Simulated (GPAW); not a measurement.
# GaP (F-43m) in GPAW: further runs, part 2 of 2

GPAW 26.7.0.

**4. Single point, PBE**

Contents of run.py:

```python
from ase.dft.bandgap import bandgap
from ase.io import read, write
from ase.units import Bohr, GPa
from gpaw import GPAW, PW
from gpaw.elf import elf_from_dft_calculation

atoms = read('GaP.xyz')

calc = GPAW(mode=PW(600),
            xc='PBE',
            kpts={'size': (8, 8, 8), 'gamma': True},
            occupations={'name': 'methfessel-paxton', 'order': 0, 'width': 0.012},
            nbands=11,
            convergence={'density': 1e-05, 'energy': 1e-05},
            maxiter=150,
            txt='gpaw.txt')
atoms.calc = calc
energy = atoms.get_potential_energy()
forces = atoms.get_forces()
stress = atoms.get_stress()
calc.write('gs.gpw')
write('result.traj', atoms)
print(f'Energy: {energy:.6f} eV')
print('Forces (eV/A):')
print(forces.round(4))
print('Stress (GPa):', (stress / GPa).round(3))
print('Fermi level:', round(calc.get_fermi_level(), 4), 'eV')
print(f'Gap: {bandgap(calc)[0]:.4f} eV, direct: {bandgap(calc, direct=True)[0]:.4f} eV')

# fields on the real-space grid
write('density.cube', atoms, data=calc.get_pseudo_density() * Bohr**3)
write('potential.cube', atoms, data=calc.get_electrostatic_potential())
write('elf.cube', atoms, data=elf_from_dft_calculation(calc).data)
```

Contents of GaP.xyz:

```xyz
2
Lattice="0.0000000000 2.7252500000 2.7252500000 2.7252500000 0.0000000000 2.7252500000 2.7252500000 2.7252500000 0.0000000000" Properties=species:S:1:pos:R:3 pbc="T T T"
Ga     0.0000000000      0.0000000000      0.0000000000
P      4.0878750000      4.0878750000      4.0878750000
```

Potentials or basis: GPAW PAW data sets (gpaw-data 1.2.1), pw.

Started as:

```bash
$ OMP_NUM_THREADS=1 python run.py
```

gpaw.txt:

```text
__  _  _
 | _ |_)|_||  |
 |__||  | ||/\| - 26.7.0

Input parameters:
  mode=PW(ecut=600.0),
  convergence={'density': 1e-05, 'energy': 1e-05},
  kpts=MonkhorstPack(size=(8, 8, 8), gamma=True),
  maxiter=150,
  nbands=11,
  occupations=Occupations(name='methfessel-paxton', order=0, width=0.012),
  xc=XC(name='PBE')

Diagonalizing LCAO Hamiltonian
Converting LCAO to pw mode

                    P

       Ga

Atoms  # Å, Bohr magnetons
|   | symbol |        x |        y |        z |    initial magnetic moments |
|---|--------|----------|----------|----------|-----------------------------|
| 0 |     Ga | 0.000000 | 0.000000 | 0.000000 | ( 0.0000,  0.0000,  0.0000) |
| 1 |      P | 4.087875 | 4.087875 | 4.087875 | ( 0.0000,  0.0000,  0.0000) |

Unit cell  # Å
| periodic |        x |        y |        z |  lengths |    angles |
|----------|----------|----------|----------|----------|-----------|
|      yes | 0.000000 | 2.725250 | 2.725250 | 3.854086 | 60.000000 |
|      yes | 2.725250 | 0.000000 | 2.725250 | 3.854086 | 60.000000 |
|      yes | 2.725250 | 2.725250 | 0.000000 | 3.854086 | 60.000000 |

Number of symmetries: 24
Symmetry operations  # r_c * U_cc + t_c -> r_c
|    | kind |            matrix            |
|----|------|------------------------------|
|  0 |  E   |  1, 0, 0,  0, 1, 0,  0, 0, 1 |
|  1 |  σ   |  1, 0, 0,  0, 0, 1,  0, 1, 0 |
|  2 |  σ   |  1, 0,-1,  0, 1,-1,  0, 0,-1 |
|  3 |  C3  |  1, 0,-1,  0, 0,-1,  0, 1,-1 |
|  4 |  C3  |  1,-1, 0,  0,-1, 1,  0,-1, 0 |
|  5 |  σ   |  1,-1, 0,  0,-1, 0,  0,-1, 1 |
|  6 |  σ   |  0, 1, 0,  1, 0, 0,  0, 0, 1 |
|  7 |  C3  |  0, 1, 0,  0, 0, 1,  1, 0, 0 |
|  8 |  C2  |  0, 1,-1,  1, 0,-1,  0, 0,-1 |
|  9 |  S4  |  0, 1,-1,  0, 0,-1,  1, 0,-1 |
| 10 |  C3  |  0, 0, 1,  1, 0, 0,  0, 1, 0 |
| 11 |  σ   |  0, 0, 1,  0, 1, 0,  1, 0, 0 |
| 12 |  S4  |  0, 0,-1,  1, 0,-1,  0, 1,-1 |
| 13 |  C3  |  0, 0,-1,  0, 1,-1,  1, 0,-1 |
| 14 |  S4  |  0,-1, 1,  1,-1, 0,  0,-1, 0 |
| 15 |  C2  |  0,-1, 1,  0,-1, 0,  1,-1, 0 |
| 16 |  C3  |  0,-1, 0,  1,-1, 0,  0,-1, 1 |
| 17 |  S4  |  0,-1, 0,  0,-1, 1,  1,-1, 0 |
| 18 |  S4  | -1, 1, 0, -1, 0, 1, -1, 0, 0 |
| 19 |  C3  | -1, 1, 0, -1, 0, 0, -1, 0, 1 |
| 20 |  C3  | -1, 0, 1, -1, 1, 0, -1, 0, 0 |
| 21 |  S4  | -1, 0, 1, -1, 0, 0, -1, 1, 0 |
| 22 |  σ   | -1, 0, 0, -1, 1, 0, -1, 0, 1 |
| 23 |  C2  | -1, 0, 0, -1, 0, 1, -1, 1, 0 |

BZ-sampling:
  Number of BZ points: 512
  Number of IBZ points: 29

  Monkhorst-Pack size: [8, 8, 8]
  Monkhorst-Pack shift: [0.0625, 0.0625, 0.0625]

K-points  # in reciprocal-cell coordinates
|     |                                coordinates |     weight |
|-----|--------------------------------------------|------------|
|   0 | (  0.00000000,   0.00000000,   0.00000000) | 0.00195312 |
|   1 | (  0.12500000,   0.12500000,   0.00000000) | 0.01171875 |
|   2 | (  0.12500000,   0.12500000,   0.12500000) | 0.01562500 |
|   3 | (  0.25000000,   0.12500000,   0.12500000) | 0.02343750 |
|   4 | (  0.25000000,   0.25000000,   0.00000000) | 0.01171875 |
|   5 | (  0.25000000,   0.25000000,   0.12500000) | 0.04687500 |
|   6 | (  0.25000000,   0.25000000,   0.25000000) | 0.01562500 |
|   7 | (  0.37500000,   0.25000000,  -0.37500000) | 0.04687500 |
|   8 | (  0.37500000,   0.25000000,   0.12500000) | 0.04687500 |
|   9 | (  0.37500000,   0.25000000,   0.25000000) | 0.04687500 |
| ... |                                            |            |
|  28 | (  0.50000000,   0.50000000,   0.50000000) | 0.00781250 |

Plane wave coefficients: 1365
Cutoff: 600.0 eV

Spin-components: 1 (collinear spins)
Bands:           11
Projectors:      10
Spin-degeneracy: 2
Datatype:        complex128

Parallelization:
  kpt:    1
  domain: 1
  band:   1

Density:
  Valence electrons: 8.0
  Components: 1
  Grid points: [24 24 24]
  Charge: 0.0  # |e|

Potential:
  Grid points: [24 24 24]

species:
  Ga:
    name:    Gallium
    Z:       31.0
    valence: 3
    core:    28
    charge:  0.0  # [|e|]
    compensation charges:
      type: gauss
      rc: 0.37  # [Å]
      lmax: 2
    cutoffs:
      filter: 2.06  # [Å]
      core: 4.17  # [Å]
    projectors
    | kind |    occ | energy [eV] | rcut [Å] |
    |------|--------|-------------|----------|
    |   4s |  2.000 |      -8.945 |    1.164 |
    |   4p |  1.000 |      -2.580 |    1.164 |
    |    s |        |      18.266 |    1.164 |
    |    p |        |      24.631 |    1.164 |
    |    d |        |       0.000 |    1.164 |

    Using partial waves for Ga as LCAO basis

  P:
    name:    Phosphorus
    Z:       15.0
    valence: 5
    core:    10
    charge:  0.0  # [|e|]
    compensation charges:
      type: gauss
      rc: 0.30  # [Å]
      lmax: 2
    cutoffs:
      filter: 1.69  # [Å]
      core: 1.81  # [Å]
    projectors
    | kind |    occ | energy [eV] | rcut [Å] |
    |------|--------|-------------|----------|
    |   3s |  2.000 |     -13.968 |    0.953 |
    |   3p |  3.000 |      -5.506 |    0.953 |
    |    s |        |      13.244 |    0.953 |
    |    p |        |      21.705 |    0.953 |
    |    d |        |       0.000 |    0.953 |

    Using partial waves for P as LCAO basis

Reference energy: -62187.585188  # eV

eigensolver:
  PPCG
  Converge bands: occupied
  niter=2

density mixing:
  MSR1-Mixer
  Pratt-step length: 0.05
  Maximum mixing coefficient: 0.75
  Old densities: 10
  SVD Regularization: 0.005
  Good broyden scale: 1.0
  Trust region scale: 1.0
  Backstep threshold: 4.0
  History deletion threshold: 6.0
  Fourier metric: weight=20.0, sigma=0.015

occupation numbers:
  Methfessel-Paxton:
    width: 0.0120  # eV
    order: 0

poisson solver:
  ecut: 4800.0  # eV

xc functional:
  name: PBE with 2 nearest neighbor stencil

convergence criteria:
- Maximum integral of absolute [dens]ity change: 1e-05 electrons / valence electron
- Maximum [total energy] change in last 3 cyles: 1e-05 eV / valence electron
- Maximum integral of absolute [eigenst]ate change: 4e-08 eV^2 / valence electron
maximum number of iterations: 150

SCF iterations
|iter     | |      energy | eigst |  dens |
|---------|-|-------------|-------|-------|
|iter:   1| |   -9.218766 | -0.28 |       |
|iter:   2| |   -9.184672 | -2.34 | -0.84 |
|iter:   3| |   -9.036027 | -1.89 | -0.87 |
|iter:   4| |   -9.037229 | -3.46 | -1.52 |
|iter:   5| |   -9.037524 | -4.34 | -2.05 |
|iter:   6| |   -9.037562 | -5.62 | -2.79 |
|iter:   7| |   -9.037562c| -7.21 | -3.80 |
|iter:   8| |   -9.037562c| -7.58c| -4.36 |
|iter:   9| |   -9.037562c| -8.64c| -5.35c|

Converged in 9 steps
Energy contributions relative to reference atoms: (reference = -62187.585188)

Energy contributions:
  Kinetic:          24.590039
  Coulomb:         -21.584473
  Zero:              0.014661
  External:          0.000000
  Xc:              -12.057789
  Entropy:           0.000000
  Spinorbit:         0.000000
  ----------------------------
  Free energy:      -9.037562
  Extrapolated:     -9.037562

dipole moment: (-10.829216, -10.829216, -10.829216)  # |e|*Ang

Fermi level: 5.492
Eigenvalues  # (at kpt = [0.000, 0.000, 0.000])
| band index |      eig [eV] | occ [0-2] |
|------------|---------------|-----------|
|          0 |        -7.509 |     2.000 |
|          1 |         4.954 |     2.000 |
|          2 |         4.954 |     2.000 |
|          3 |         4.954 |     2.000 |
|          4 |         6.848 |     0.000 |
|          5 |         8.885 |     0.000 |
|          6 |         8.885 |     0.000 |
|          7 |         8.885 |     0.000 |
|          8 |        13.831 |     0.000 |
|          9 |        14.653 |     0.000 |
|         10 |        14.653 |     0.000 |

Gap: 1.668 eV
Transition (v -> c):
  (s=0, k=0, n=3, [0.00, 0.00, 0.00]) -> (s=0, k=24, n=4, [0.50, 0.50, 0.00])
Direct/indirect transitions are different
Direct gap: 1.895 eV
Transition at: (s=0, k=0, n=3, [0.00, 0.00, 0.00])

Forces  # eV/Ang
|        x |        y |        z |
|----------|----------|----------|
| -0.00000 | -0.00000 | -0.00000 |  # Ga   0
| -0.00000 | -0.00000 |  0.00000 |  # P    1

Stress tensor  # eV/Ang^3
|         x |         y |         z |
|-----------|-----------|-----------|
| -0.028378 |  0.000000 | -0.000000 |
|  0.000000 | -0.028378 |  0.000000 |
| -0.000000 |  0.000000 | -0.028378 |

# Writing to gs.gpw (mode='')
```

What came out:

```yaml
Free_energy: -9.0376 eV
Pressure: 4.5 GPa
Band_gap_on_the_k_mesh: 1.67 eV, indirect (least direct gap 1.89 eV)
```

Caveat: the data sets keep Ga 3d, Li 1s and Be 1s frozen, and some such compounds lay over 1.5 % in volume off other programs.

**5. Single point, PBE**

Contents of run.py:

```python
from ase.dft.bandgap import bandgap
from ase.io import read, write
from ase.units import GPa
from gpaw import GPAW, PW

atoms = read('GaP.xyz')

calc = GPAW(mode=PW(600),
            xc='PBE',
            kpts={'size': (8, 8, 8), 'gamma': True},
            occupations={'name': 'methfessel-paxton', 'order': 0, 'width': 0.013000000000000001},
            nbands=11,
            convergence={'density': 1e-05, 'energy': 1e-05},
            maxiter=150,
            txt='gpaw.txt')
atoms.calc = calc
energy = atoms.get_potential_energy()
forces = atoms.get_forces()
stress = atoms.get_stress()
calc.write('gs.gpw')
write('result.traj', atoms)
print(f'Energy: {energy:.6f} eV')
print('Forces (eV/A):')
print(forces.round(4))
print('Stress (GPa):', (stress / GPa).round(3))
print('Fermi level:', round(calc.get_fermi_level(), 4), 'eV')
print(f'Gap: {bandgap(calc)[0]:.4f} eV, direct: {bandgap(calc, direct=True)[0]:.4f} eV')
```

GaP.xyz is that of step 4.

Started as:

```bash
$ OMP_NUM_THREADS=1 python run.py
```

The run converged. Its results:

```yaml
Free_energy: -9.0376 eV
Pressure: 4.5 GPa
Band_gap_on_the_k_mesh: 1.67 eV, indirect (least direct gap 1.89 eV)
```

Levels at points of the mesh, in eV from the valence-band top:
```csv
k point,band 1,band 2,band 3,band 4,band 5,band 6,band 7
"(0.00, 0.00, 0.00)",-12.46,0.00,0.00,0.00,1.89,3.93,3.93
"(0.50, 0.50, 0.00)",-9.66,-6.72,-2.66,-2.66,1.67,1.85,10.64
"(0.50, 0.50, 0.50)",-10.54,-6.60,-1.11,-1.11,1.73,4.75,4.75
```

Caveat: the data sets keep Ga 3d, Li 1s and Be 1s frozen, and some such compounds lay over 1.5 % in volume off other programs.

**6. Single point, PBE**

run.py: that of step 5 with these lines changed.

```diff
@@ -5,3 +5,3 @@
 
-atoms = read('GaP.xyz')
+atoms = read('POSCAR')
 
@@ -10,3 +10,3 @@
             kpts={'size': (8, 8, 8), 'gamma': True},
-            occupations={'name': 'methfessel-paxton', 'order': 0, 'width': 0.013000000000000001},
+            occupations={'name': 'methfessel-paxton', 'order': 0, 'width': 0.014},
             nbands=11,
```

Contents of POSCAR:

```
GaP
1.0
    0.0000000000      2.7252500000      2.7252500000
    2.7252500000      0.0000000000      2.7252500000
    2.7252500000      2.7252500000      0.0000000000
Ga P
1 1
Direct
    0.0000000000      0.0000000000      0.0000000000
    0.7500000000      0.7500000000      0.7500000000
```

Potentials or basis: GPAW PAW data sets (gpaw-data 1.2.1), pw.

Started as:

```bash
$ OMP_NUM_THREADS=1 python run.py
```

Hardware: 1 thread of Arm Neoverse V1, shared host.

The run converged. Its results:

- Free energy: -9.0376 eV
- Pressure: 4.5 GPa
- Band gap on the k mesh: 1.67 eV, indirect (least direct gap 1.89 eV)

Levels at points of the mesh, in eV from the valence-band top:
| k point | band 2 | band 3 | band 4 | band 5 | band 6 | band 7 |
| --- | --- | --- | --- | --- | --- | --- |
| (0.00, 0.00, 0.00) | 0.00 | 0.00 | 0.00 | 1.89 | 3.93 | 3.93 |
| (0.50, 0.50, 0.00) | -6.72 | -2.66 | -2.66 | 1.67 | 1.85 | 10.64 |
| (0.50, 0.50, 0.50) | -6.60 | -1.11 | -1.11 | 1.73 | 4.75 | 4.75 |

Caveat: the data sets keep Ga 3d, Li 1s and Be 1s frozen, and some such compounds lay over 1.5 % in volume off other programs.

**7. Overview**

```csv
task,level,potentials or basis,cell,smearing,optimizer,fmax,max steps,convergence,eigensolver,gap on the mesh (eV),pressure (GPa),relaxed volume (Å³/atom)
relaxation of cell and atoms,revPBE,"the program's PAW data sets (release 1.2.1) made for this functional, pw",relaxed,fermi-dirac 0.05 eV,BFGS,0.01 eV/Å,40,density=1e-05 forces=0.0001,-,1.41,0.0,21.69
relaxation of cell and atoms,BLYP,"PAW data sets generated in the run's folder for this functional, pw",relaxed,fermi-dirac 0.05 eV,FIRE,0.05 eV/Å,40,density=1e-05 forces=0.0001,davidson,0.94,-0.3,22.36
single point,PBE,"GPAW PAW data sets (gpaw-data 1.2.1), pw",as given,gaussian 0.012 eV,-,-,-,-,-,1.67,4.5,-
single point,PBE,"GPAW PAW data sets (gpaw-data 1.2.1), pw",as given,gaussian 0.013 eV,-,-,-,-,-,1.67,4.5,-
single point,PBE,"GPAW PAW data sets (gpaw-data 1.2.1), pw",as given,gaussian 0.014 eV,-,-,-,-,-,1.67,4.5,-
```

Alike in all rows: no spin polarisation; k mesh 8 × 8 × 8; cutoff (eV) 600.

Caveats: the data sets keep Ga 3d, Li 1s and Be 1s frozen, and some such compounds lay over 1.5 % in volume off other programs; the real-space grid changes only in steps as the cell moves (some runs); the volume moved by +10 % from the deposited cell, more than functionals usually miss (some runs).

Total energies depend on the potentials used, so only differences within one code and one set of settings carry meaning.

**8. How close it comes**

Step 4. Against the measured gap of GaP, 2.34 eV (indirect; 10 K; quoted in “Stacking defects in GaP nanowires: Electronic structure and optical properties”, 2018, arxiv:1810.01194), the calculated 1.67 eV is off by -0.67 eV. Spin-orbit coupling on Ga is left out. The value is that of PBE on a finite k mesh, which can miss the band edges, without temperature or zero-point motion. Semilocal functionals fall short of measured gaps as a rule.

Step 5. Against the measured gap of GaP, 2.34 eV (indirect; 10 K; quoted in “Stacking defects in GaP nanowires: Electronic structure and optical properties”, 2018, arxiv:1810.01194), the calculated 1.67 eV is off by -0.67 eV. Spin-orbit coupling on Ga is left out. The value is that of PBE on a finite k mesh, which can miss the band edges, without temperature or zero-point motion. Semilocal functionals fall short of measured gaps as a rule.

Step 6. Against the measured gap of GaP, 2.34 eV (indirect; 10 K; quoted in “Stacking defects in GaP nanowires: Electronic structure and optical properties”, 2018, arxiv:1810.01194), the calculated 1.67 eV is off by -0.67 eV. Spin-orbit coupling on Ga is left out. The value is that of PBE on a finite k mesh, which can miss the band edges, without temperature or zero-point motion. Semilocal functionals fall short of measured gaps as a rule.
